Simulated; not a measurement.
Molecular dynamics on a 1×2×2 supercell (24 atoms) of Cu₂O (Pn-3m), relaxed with r2SCAN. Forces come from r2SCAN: constant energy and volume (NVE), velocities drawn at 600 K, steps of 2 fs. Spin polarisation is off, nuclei are classical, and the run is far too short for thermal averages.

```yaml
crystal:
  lattice:
    - [4.2460804635, 0.0, 0.0]
    - [0.0, 8.4921609271, 0.0]
    - [0.0, 0.0, 8.4921609271]
  atoms:
    - { symbol: Cu, position: [0.25, 0.125, 0.125] }
    - { symbol: Cu, position: [0.25, 0.375, 0.375] }
    - { symbol: Cu, position: [0.75, 0.375, 0.125] }
    - { symbol: Cu, position: [0.75, 0.125, 0.375] }
    - { symbol: O, position: [0.0, 0.0, 0.0] }
    - { symbol: O, position: [0.5, 0.25, 0.25] }
    - { symbol: Cu, position: [0.25, 0.125, 0.625] }
    - { symbol: Cu, position: [0.25, 0.375, 0.875] }
    - { symbol: Cu, position: [0.75, 0.375, 0.625] }
    - { symbol: Cu, position: [0.75, 0.125, 0.875] }
    - { symbol: O, position: [0.0, 0.0, 0.5] }
    - { symbol: O, position: [0.5, 0.25, 0.75] }
    - { symbol: Cu, position: [0.25, 0.625, 0.125] }
    - { symbol: Cu, position: [0.25, 0.875, 0.375] }
    - { symbol: Cu, position: [0.75, 0.875, 0.125] }
    - { symbol: Cu, position: [0.75, 0.625, 0.375] }
    - { symbol: O, position: [0.0, 0.5, 0.0] }
    - { symbol: O, position: [0.5, 0.75, 0.25] }
    - { symbol: Cu, position: [0.25, 0.625, 0.625] }
    - { symbol: Cu, position: [0.25, 0.875, 0.875] }
    - { symbol: Cu, position: [0.75, 0.875, 0.625] }
    - { symbol: Cu, position: [0.75, 0.625, 0.875] }
    - { symbol: O, position: [0.0, 0.5, 0.5] }
    - { symbol: O, position: [0.5, 0.75, 0.75] }
kpoints:
  mp_grid: { grid: [4, 2, 2] }
hamiltonian:
  xc: r2scan
scf:
  occupations: { method: fermi_dirac, width: 0.052 }
md:
  ensemble: nve
  temperature: 600
  timestep: 2.0
  n_steps: 40
  initial_velocities: maxwell_boltzmann
  seed: 6647
```

Run as `dft run input.yaml --threads 4 --pin off --max-ram 5529MiB --backend cpu --events-out ev --progress --plain --runs-dir out`. It ended after 7.6 min on 4 threads of Intel(R) Xeon(R) Platinum 8259CL CPU @ 2.50GHz (Skylake/Cascade Lake), on a shared host; peak host memory 2.8 GiB.

```csv
step,t (fs),T (K),free energy F from step 0 (meV/atom),kinetic energy (meV/atom),largest force (eV/Å)
0,0,600,0.0,74.3,0.00
1,2,589,1.4,72.9,0.59
2,4,557,5.3,69.0,1.12
3,6,512,11.1,63.4,1.67
4,8,461,17.5,57.0,2.15
5,10,413,23.4,51.2,2.51
6,12,378,27.8,46.9,2.69
7,14,361,29.9,44.8,2.67
8,16,363,29.7,44.9,2.47
9,18,380,27.6,47.0,2.14
10,20,405,24.3,50.2,2.01
11,22,433,20.9,53.6,1.85
12,24,455,18.1,56.4,1.68
13,26,468,16.4,58.0,1.51
14,28,470,16.2,58.2,1.31
15,30,459,17.6,56.8,1.10
16,32,436,20.4,54.1,1.22
17,34,405,24.3,50.2,1.46
18,36,368,28.9,45.6,1.64
```

The temperature starts at 600 K, is lowest at step 7 (361 K, 14 fs) and ends at 368 K. The atoms start on their lattice sites with kinetic energy alone, so much of it first passes into potential energy. The conserved energy stays within 0.33 meV an atom. By the last step the atoms have moved 0.14 Å in the root mean square, the drift of the whole cell taken out, 0.26 Å at most. The job's limit cut the run after 18 of 40 steps.

Positions (Å) and forces (eV/Å) at step 18:
```
Cu   1.088   1.168   0.985     0.128  -0.039   0.386
Cu   1.100   3.235   3.287    -0.386   0.382   0.138
Cu   3.292   3.045   1.019     0.168   0.522  -0.100
Cu   3.144   0.966   3.170    -0.809   1.141  -0.859
O    0.026  -0.006  -0.022     0.065   0.874   0.116
O    2.153   2.191   2.183    -0.283  -0.768  -0.177
Cu   0.832   1.068   5.430     0.056  -0.228  -0.452
Cu   1.236   3.270   7.452    -0.472   0.103   0.300
Cu   3.117   3.192   5.278    -0.425  -0.435   0.529
Cu   3.181   1.126   7.477     0.335  -0.597   0.269
O   -0.025  -0.007   4.159     0.225  -0.176   1.350
O    2.037   2.032   6.416     0.624   0.795  -1.043
Cu   1.126   5.170   1.208    -0.291   0.207  -0.395
Cu   1.130   7.523   3.169    -0.050  -0.155  -0.016
Cu   3.190   7.398   0.932    -0.648  -0.488   0.769
Cu   3.006   5.187   3.128     0.287   0.274   0.200
O    0.098   4.245   0.021    -0.286  -0.486   0.086
O    2.078   6.411   2.116     0.896   0.142  -0.567
Cu   1.160   5.343   5.239    -0.228  -0.060   0.115
Cu   1.074   7.461   7.428     0.814  -0.754  -0.784
Cu   3.088   7.546   5.287     0.539   0.059  -0.366
Cu   3.200   5.211   7.440    -0.021   0.428  -0.180
O   -0.083   4.349   4.285     0.524  -0.638  -0.180
O    2.221   6.374   6.347    -0.764  -0.104   0.861
```
